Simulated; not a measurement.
**How much do the gradients of B5H9 depend on the method?**

Cell: an entry of the Crystallography Open Database (COD), ions relaxed with PBE at fixed cell.

```
CELL_PARAMETERS angstrom
-3.58000 3.58000 2.69000
3.58000 -3.58000 2.69000
3.58000 3.58000 -2.69000
ATOMIC_POSITIONS crystal
B 0.77144 0.77144 0.00000
B 0.98091 0.15718 0.17628
B 0.80463 0.98091 0.82372
B 0.98091 0.80463 0.82372
B 0.15718 0.98091 0.17628
H 0.95573 0.29692 0.34119
H 0.61454 0.95573 0.65881
H 0.95573 0.61454 0.65881
H 0.29692 0.95573 0.34119
H 0.55047 0.55047 0.00000
H 0.01508 0.28219 0.00000
H 0.01508 0.01508 0.73289
H 0.28219 0.01508 0.00000
H 0.28219 0.28219 0.26711
```

Sites (sets of like atoms) are named by element and the number of their first atom in this list.

First run. Level of theory: DFT, PBE, plane waves and PAW, scalar-relativistic, 420 eV cutoff, Γ-centred 7×7×7 k-points, Fermi–Dirac smearing 0.05 eV.

| site | atom | V_zz (10²¹ V/m²) | η |
| --- | --- | --- | --- |
| B1 | 1 | -0.46 | 0.00 |
| B2 | 2 | -1.90 | 0.50 |
| H6 | 6 | 2.02 | 0.05 |
| H10 | 10 | 2.12 | 0.00 |
| H11 | 11 | -0.95 | 0.06 |

Second run. The same atoms and settings, except that the functional is r2SCAN and the cutoff is 500 eV.

Question: Given the first result, estimate the second.

Answer: 

```tsv
site	atom	V_zz	η	change of V_zz
B1	1	-0.46	0.00	0.00
B2	2	-1.94	0.48	-0.04
H6	6	2.00	0.06	-0.02
H10	10	2.11	0.00	-0.01
H11	11	-0.95	0.00	0.00
```

The largest change of V_zz is on B2, from -1.90 to -1.94. In per cent, |V_zz| changes by +2 on B, -1 to 0 on H (all sites that start above 0.5).

Of two timed runs behind this (inputs of 14 atoms), the shorter took 36 s of wall time and the longer 61 s, on one thread of Arm Neoverse V1. Launch command: `dft run input.yaml --threads 1 --pin off --max-ram 2560MiB --backend cpu --events-out ev --progress --plain --runs-dir out`. The hosts were shared, and the program was a development build.
